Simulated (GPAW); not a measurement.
LaAs:

```
La As
1.0
     3.90118    0.00000    0.00000
     0.00000    3.90118    0.00000
     0.00000    0.00000    3.38872
La As
1 1
Direct
  0.00000 0.00000 0.00000
  0.50000 0.50000 0.50000
```

The cell comes from a database or a generator and needn't be the stable form of this composition.

Base run:

| Quantity | Value |
| --- | --- |
| Program | GPAW 26.7.0 |
| Functional | LDA |
| Potentials or basis | the program's PAW data sets (release 1.2.1) made for this functional |
| Cutoff | 800 eV |
| Basis | pw |
| k mesh | 7 × 7 × 8 |
| Occupations | gaussian, width 0.02 eV |
| Spin | no spin polarisation |

Its results: band gap on the k mesh none (metal or under the smearing width); pressure -4.8 GPa.

Question: The run is repeated on the same cell with these changes: functional from LDA to PBE; potentials or basis from the program's PAW data sets (release 1.2.1) made for this functional to GPAW PAW data sets (gpaw-data 1.2.1). What comes out?

Answer: Band gap on the k mesh none (metal or under the smearing width); pressure 0.1 GPa.

Caveats: one-centre terms of the f shell are cut off.

Wall-clock times with 2 atoms in the input: PBE single point, 39 s; LDA single point, 39 s. They ran on one thread of Arm Neoverse V2. The times give a sense of scale, and aren't a controlled comparison. The hosts were shared, so the times are rough.
